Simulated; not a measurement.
Time against size: PBE, supercells of SiO2, on 1 × GB200

Program: an electronic-structure code. No other job shared the machine, and each run was timed once from launch to exit. Hardware: a node with four NVIDIA GB200 cards and 144 Grace (Neoverse V2) cores. Times and memory are rounded to two significant figures, and ratios are formed from the unrounded values. A row is a single run, so small differences between rows aren't established. System services beside the runs took up to 5 cores (rounded up). Precision is the program's default, which can work at lower precision in parts of a run. Card memory is the largest of readings taken every 0.4 s, so short peaks can be missed, and it isn't given for runs under about 3 s. It shows what a run took, which needn't be the least that it can run in: the program holds more work at once where threads and free memory allow.

The smallest member is SiO2 (I-42d), atoms displaced at random by about 0.04 Å along each cell vector. Its input:

```yaml
crystal:
  lattice:
    - [-2.477290, 2.477290, 3.655671]
    - [2.477290, -2.477290, 3.655671]
    - [2.477290, 2.477290, -3.655671]
  atoms:
    - { symbol: Si, position: [0.018471, -0.005236, 0.003119] }
    - { symbol: Si, position: [0.751157, 0.256598, 0.488924] }
    - { symbol: O, position: [0.371723, 0.215850, 0.338297] }
    - { symbol: O, position: [0.965120, 0.620952, 0.844520] }
    - { symbol: O, position: [0.771051, 0.128334, 0.148889] }
    - { symbol: O, position: [0.849738, 0.037620, 0.650118] }
kpoints:
  mp_grid: { grid: [1, 1, 1] }
hamiltonian:
  xc: pbe
  pseudopotentials: { paw: { folder: soft_1 } }
scf:
  occupations: { method: fixed }
output: { forces: true }
```

The program chose a cutoff of 420 eV. The folder soft_1 holds one of the program's own sets of PAW files, generated with PBE and used with every functional where the input names it.

Command, without the flags for output files and display:

```bash
dft run input.yaml --backend cuda --devices 1
```

| atoms | electrons | k mesh | k points | plane waves | dense FFT grid | bands at the start | SCF iterations | threads | wall time | SCF clock | outside it | host memory (GiB) | fullest card (GiB) | remarks |
| --- | --- | --- | --- | --- | --- | --- | --- | --- | --- | --- | --- | --- | --- | --- |
| 6 | 32 | 1×1×1 | 1 | 1769 | 36×36×36 | 22 | 9 | 22 | 0.95 s | 0.087 s | 0.86 s | 1.3 |  | bands 22→20 |
| 12 | 64 | 1×1×1 | 1 | 3525 | 36×36×72 | 44 | 9 | 44 | 1.1 s | 0.12 s | 0.96 s | 1.4 |  | bands 44→37 |
| 24 | 128 | 1×1×1 | 1 | 7017 | 72×36×72 | 88 | 10 | 72 | 1.2 s | 0.15 s | 1.1 s | 1.5 |  | bands 88→78 |
| 72 | 384 | 1×1×1 | 1 | 21013 | 72×72×108 | 264 | 10 | 72 | 1.3 s | 0.23 s | 1.0 s | 1.8 |  | bands 264→248 |
| 108 | 576 | 1×1×1 | 1 | 31547 | 108×72×108 | 396 | 10 | 72 | 1.4 s | 0.32 s | 1.1 s | 2.0 |  | bands 396→376 |
| 216 | 1152 | 1×1×1 | 1 | 63153 | 108×108×144 | 792 | 11 | 72 | 2.0 s | 0.71 s | 1.3 s | 2.4 |  | bands 792→760 |
| 384 | 2048 | 1×1×1 | 1 | 112125 | 144×144×144 | 1408 | 11 | 72 | 3.3 s | 1.7 s | 1.7 s | 3.1 | 18 | bands 1408→1358 |
| 480 | 2560 | 1×1×1 | 1 | 140245 | 144×144×180 | 1760 | 11 | 72 | 4.4 s | 2.4 s | 2.0 s | 3.6 | 25 | bands 1760→1699 |

The SCF clock is the program's own. It runs from the start of the first SCF loop to the final result and holds forces, stress, later SCFs and response steps. Outside it lie start-up, exit and the set-up ahead of the first loop, which depends on the cell and the method.

Runs at Γ alone can use real arithmetic, which is cheaper than at other k points.

«bands a→b»: once the levels showed a gap the program dropped high empty bands and went on with b of the a at the start.

One k point is too coarse a mesh for the properties of small cells; the series shows cost alone.

The threads change along the series too.

Of the smallest member's 0.95 s, 0.86 s lies outside the SCF clock, so the wall time grows less with size than the clocked work: from 6 to 480 atoms the wall time changes by a factor of 4.7, and the time on the SCF clock by 28. The smallest member has under 2 s on the SCF clock, so these factors are rough.

Problem. How long does the member with 750 atoms take (1×1×1 mesh, 1 k point, 219265 plane waves, 2750 bands)?

Solution. 11 s, in 11 SCF iterations, with 5.7 GiB of host memory and 55 GiB on the fullest card. Of the wall time 6.8 s is on the SCF clock and 3.9 s outside. Remarks: bands 2750→2659; real-space projectors. «real-space projectors»: the card applied the projectors on the grid points about the atoms, another method than in rows without this remark.
